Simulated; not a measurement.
**Varying the input for Li**

All trials start from this input:

```yaml
crystal:
  lattice:
    - [3.1110021516, 0.0, 0.0]
    - [-1.5555010758, 2.6942068945, 0.0]
    - [0.0, 0.0, 5.093]
  atoms:
    - { symbol: Li, position: [0.3333333333, 0.6666666667, 0.25] }
    - { symbol: Li, position: [0.6666666667, 0.3333333333, 0.75] }
basis:
  ecutwfc: 420
kpoints:
  mp_grid: { grid: [9, 9, 6] }
hamiltonian:
  xc: pbe
scf:
  occupations: { method: gaussian, width: 0.1 }
output:
  forces: true
  stress: true
  eigenvalues: true
```

Command:

```bash
dft run input.yaml --threads 1 --pin off --max-ram 1331MiB --backend cpu --events-out ev --progress --plain --runs-dir out
```

The run converges in 6 SCF iterations on 48 irreducible k-points: pressure -0.66 GPa, no gap.

These settings were drawn at random to show what each does; none of the numbers is a converged property of the crystal. Each trial's input is given as a difference from the reference's; energies are extrapolated to zero smearing where there is one, and pressure is positive in compression.

Trial 1:

```diff
 crystal:
   atoms:
-    - { symbol: Li, position: [0.3333333333, 0.6666666667, 0.25] }
-    - { symbol: Li, position: [0.6666666667, 0.3333333333, 0.75] }
+    - { symbol: Li, position: [0.3008949548, 0.6184520711, 0.2646933907] }
+    - { symbol: Li, position: [0.6628632089, 0.3003490839, 0.6661247852] }
 kpoints:
-  mp_grid: { grid: [9, 9, 6] }
+  mp_grid: { grid: [6, 6, 4] }
 scf:
+  n_extra_bands: 3
+  max_iter: 93
+relax:
+  adjacent_minimum: "off"
+  constraints: [{ sites: [0, 1] }]
```

The program refuses the input:

```text
Error: invalid value for `relax.constraints`: every degree of freedom is frozen — there is nothing to relax (a `cell:` block would make this a fixed-fractional-coordinate cell relaxation)
```

Next try, with these keys changed back:

```diff
-relax:
-  adjacent_minimum: "off"
-  constraints: [{ sites: [0, 1] }]
```

The run converges in 6 SCF iterations on 76 irreducible k-points: energy 77.0 meV per atom above the reference, pressure 0.43 GPa, largest force 0.658 eV/Å, no gap.

Trial 2 (one atom moved):

```diff
 crystal:
   atoms:
-    - { symbol: Li, position: [0.3333333333, 0.6666666667, 0.25] }
+    - { symbol: Li, position: [0.3333333333, 0.6666666667, 0.3481739643] }
+  symmetry: { detect: false }
-basis:
-  ecutwfc: 420
+basis: {}
 kpoints:
-  mp_grid: { grid: [9, 9, 6] }
+  mp_grid: { grid: [3, 3, 1] }
 hamiltonian:
-  xc: pbe
+  xc: lda
 scf:
+  n_extra_bands: 20
```

The run converges in 6 SCF iterations on 5 irreducible k-points: pressure -1.09 GPa, largest force 0.631 eV/Å, no gap.

Trial 3:

```diff
 basis:
-  ecutwfc: 420
+  ecutwfc: 500
 hamiltonian:
-  xc: pbe
+  xc: r2scan
```

The run converges in 6 SCF iterations on 48 irreducible k-points: pressure -0.20 GPa, no gap.

Trial 4:

```diff
 basis:
-  ecutwfc: 420
+  ecutwfc: 500
 hamiltonian:
-  xc: pbe
+  xc: r2scan
 scf:
-  occupations: { method: gaussian, width: 0.1 }
+  occupations: { method: fixed, width: 0.1 }
+  mixing: { algorithm: msr1, beta: 0.15, ndim: 6, preconditioner: ldos }
+  max_iter: 93
```

The program refuses the input:

```text
Error: inconsistent input (scf.mixing.preconditioner, scf.occupations.method): ldos needs the smeared local DOS at the Fermi level to build its model. With no smearing kernel (method: fixed, a smearing width below the step floor, tetrahedron integration, or explicit occupations) the LDOS field is never tabulated …
```

Next try, with these keys changed back:

```diff
 scf:
-  occupations: { method: fixed, width: 0.1 }
+  occupations: { method: gaussian, width: 0.1 }
```

The run converges in 6 SCF iterations on 48 irreducible k-points: pressure -0.20 GPa, no gap.

Trial 5:

```diff
 basis:
-  ecutwfc: 420
+  ecutwfc: 280
 hamiltonian:
+  dispersion: d3bj
+relax:
+  adjacent_minimum: "off"
+  f_tol: 0.02
+  max_steps: 30
+  cell: { p_target: -3 }
```

The relaxation ends after 10 steps and 40 SCF iterations, 60.4 meV per atom in free energy above its start (under a target pressure the enthalpy is what falls), at 25.28 Å³/atom: pressure -2.97 GPa, no gap. It warns that the cutoff lies under the recommended one, 420 eV for these potentials.

Trial 6:

```diff
 kpoints:
-  mp_grid: { grid: [9, 9, 6] }
+  mp_grid: { kspacing: 0.31 }
+  band_path: { path: [[0, 0, 0], [0.5, 0, 0], [0.5, 0.5, 0.5]], npoints: 8 }
 hamiltonian:
-  xc: pbe
+  xc: rpbe
 scf:
+  lower_state_search: "off"
```

The run converges in 6 SCF iterations on 30 irreducible k-points: pressure -0.14 GPa, no gap.

Trial 7:

```diff
 crystal:
   atoms:
-    - { symbol: Li, position: [0.3333333333, 0.6666666667, 0.25] }
+    - { symbol: Li, position: [0.3333333333, 0.6666666667, 0.25], spin: 5.0 }
 kpoints:
-  mp_grid: { grid: [9, 9, 6] }
+  mp_grid: { kspacing: 0.41 }
 hamiltonian:
-  xc: pbe
+  xc: pw92
 scf:
-  occupations: { method: gaussian, width: 0.1 }
+  occupations: { method: fixed }
+  lower_state_search: "off"
+  max_iter: 98
 output:
+  populations: true
+magnetization:
+  spin_polarized: true
```

The program refuses the input:

```text
Error: inconsistent input (scf.occupations.method, magnetization): a σ = 0 step fill (method: fixed, or a smearing width below the step floor) with no hard lock on the total moment puts the same N_el/2 bands in each spin channel, which gives a total moment of zero, but the starting moments sum to +5.0000 μB …
```

Next try, with these keys changed back:

```diff
 scf:
-  occupations: { method: fixed }
+  occupations: { method: gaussian, width: 0.1 }
```

The run converges in 16 SCF iterations on 21 irreducible k-points: pressure -1.42 GPa, no gap, cell moment 0.00 μB. It warns that the starting moments were lost.

Trial 8:

```diff
 basis:
-  ecutwfc: 420
+  ecutwfc: "40 Ry"
```

The run converges in 6 SCF iterations on 48 irreducible k-points: energy 0.11 meV per atom below the reference, pressure -0.66 GPa, no gap.